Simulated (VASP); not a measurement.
This VASP 6.6.1 run on Sn2Ir needs a look.

Contents of INCAR:

```
  ALGO = Normal
  EDIFF = 1E-7
  ENCUT = 520
  GGA = PE
  HFSCREEN = 0.3
  ISIF = 2
  ISMEAR = 1
  ISPIN = 2
  IVDW = 13
  LASPH = True
  LCHARG = False
  LHFCALC = True
  LMAXMIX = 4
  LREAL = False
  LWAVE = False
  NELM = 79
  NUPDOWN = 60
  PREC = Accurate
  PRECFOCK = Fast
  SIGMA = 0.1
```

The input KPOINTS:

```
k-points
0
Gamma
  4 4 4
```

Contents of POSCAR:

```
Sn2Ir
4.4816
    0.000000000000      0.707113530882      0.707113530882
    0.707113530882      0.000000000000      0.707113530882
    0.707113530882      0.707113530882      0.000000000000
Ir Sn
1 2
Direct
    0.0000000000      0.0000000000      0.0000000000
    0.7500000000      0.7500000000      0.7500000000
    0.2500000000      0.2500000000      0.2500000000
```

KPOINTS_OPT

```
path GXWKGLUWLK,UX
8
line-mode
reciprocal
 0.0000000000  0.0000000000  0.0000000000  G
 0.5000000000  0.0000000000  0.5000000000  X

 0.5000000000  0.0000000000  0.5000000000  X
 0.5000000000  0.2500000000  0.7500000000  W

 0.5000000000  0.2500000000  0.7500000000  W
 0.3750000000  0.3750000000  0.7500000000  K

 0.3750000000  0.3750000000  0.7500000000  K
 0.0000000000  0.0000000000  0.0000000000  G

 0.0000000000  0.0000000000  0.0000000000  G
 0.5000000000  0.5000000000  0.5000000000  L

 0.5000000000  0.5000000000  0.5000000000  L
 0.6250000000  0.2500000000  0.6250000000  U

 0.6250000000  0.2500000000  0.6250000000  U
 0.5000000000  0.2500000000  0.7500000000  W

 0.5000000000  0.2500000000  0.7500000000  W
 0.5000000000  0.5000000000  0.5000000000  L

 0.5000000000  0.5000000000  0.5000000000  L
 0.3750000000  0.3750000000  0.7500000000  K

 0.6250000000  0.2500000000  0.6250000000  U
 0.5000000000  0.0000000000  0.5000000000  X
```

Potentials or basis: VASP PAW PBE potentials, release 64 (Ir, Sn_d).

Run with:

```bash
$ cat potpaw_PBE.64/Ir/POTCAR potpaw_PBE.64/Sn_d/POTCAR > POTCAR
$ mpirun -np 1 vasp_std > vasp.out
```

OUTCAR:

```text
EDIFF = 1E-7
   ENCUT = 520
   GGA = PE
   HFSCREEN = 0.3
   ISIF = 2
   ISMEAR = 1
   ISPIN = 2
   IVDW = 13
   LASPH = True
   LHFCALC = True
   LREAL = False
   NELM = 79
   NUPDOWN = 60
   PREC = Accurate
   PRECFOCK = Fast

 ion  position               nearest neighbor table
   1  0.000  0.000  0.000-   2 2.74   2 2.74   2 2.74   2 2.74   3 2.74   3 2.74   3 2.74   3 2.74

   2  0.750  0.750  0.750-   1 2.74   1 2.74   1 2.74   1 2.74   3 3.17   3 3.17   3 3.17   3 3.17
                             3 3.17   3 3.17
   3  0.250  0.250  0.250-   1 2.74   1 2.74   1 2.74   1 2.74   2 3.17   2 3.17   2 3.17   2 3.17
[... 150 lines left out ...]
   EFERMI =   0.00;   METHOD = LEGACY
   ISMEAR =     1;   SIGMA  =   0.10  broadening in eV -4-tet -1-fermi 0-gaus
   EFERMI_NEDOS =   21; number of points for ismear=-14 and -15
   IALGO  =     38    algorithm
   IMIX   =      1    mixing-type and parameters
     AMIX     =   0.40;   BMIX     =  1.00
     AMIX_MAG =   1.60;   BMIX_MAG =  1.00
  volume/ion in A,a.u.               =      21.22       143.18
  Fermi-wavevector in a.u.,A,eV,Ry     =   1.366291  2.581915 25.398686  1.866751
  Thomas-Fermi vector in A             =   2.492444
   LORBIT       =      0    0 simple, 1 ext, 2 COOP (PROOUT), +10 PAW based schemes
   GGA     = PE    functional components
   LHFCALC =     T    Hartree Fock is set to
   PRECFOCK=fast      Normal, Fast or Accurate (Low or Medium for compatibility)
   ENCUT4O =  -1.0   cutoff for four orbital integrals eV
   NKREDX  =     1    reduce k-point grid by
   NKREDY  =     1    reduce k-point grid by
   NKREDZ  =     1    reduce k-point grid by
   AEXX    =    0.2500 exact exchange contribution
   HFSCREEN=    0.3000 screening length (either q_TF or 0.3 A-1)
   HFSCREENC=   0.3000 screening length for correlation (either q_TF or 0.3 A-1)
   ENCUTFOCK=  -1.0 apply spherical cutoff to Coloumb kernel
   IVDW    =    13    specifies the selected vdW correction
   VDW_S6         =  1.00000000  s6, scaling of the dipole-dipole dispersion
   VDW_S8         =  1.19812280  s8, scaling of the dipole-quadrupole dispersion
   VDW_A1         =  0.38662939  a1, scaling of the critical radii
   VDW_A2         =  5.22925796  a2, offset of the critical radii
   VDW_S9         =  1.00000000  s9, scaling of the three-body dispersion
   VDW_RADIUS     = 31.75063494  two-body interaction cutoff (in Angstroms)
   VDW_CNRADIUS   = 15.87531747  CN, coordination number cutoff (in Angstroms)
   LEPSILON=     F    determine dielectric tensor
   LRPA    =     F    only Hartree local field effects (RPA)
 spin polarized calculation
 Methfessel and Paxton  Order N= 1 SIGMA  =   0.10
  energy-cutoff  :      520.00
  volume of cell :       63.65
 maximum number of plane-waves:      1724
 NGX is ok and might be reduce to    36
  NGX = 18; NGY = 18; NGZ = 18
```

On the terminal:

```text
POSCAR found type information on POSCAR IrSn
 POSCAR found :  2 types and       3 ions
[... 25 lines left out ...]
 WAVECAR not read
 entering main loop
```

Q: Diagnose the run.

A: The calculation hadn't finished when its time ran out. The input holds a flaw that was put in on purpose: moment fixed beyond the electrons at hand (ISPIN = 2; NUPDOWN = 60).

Cost: the HSE03+D4 band structure behind this (3 atoms in its input) was stopped at its time limit after 6 min of wall time on one MPI rank of Intel Xeon Platinum 8259CL (Skylake/Cascade Lake). The host was shared, so the time is rough.
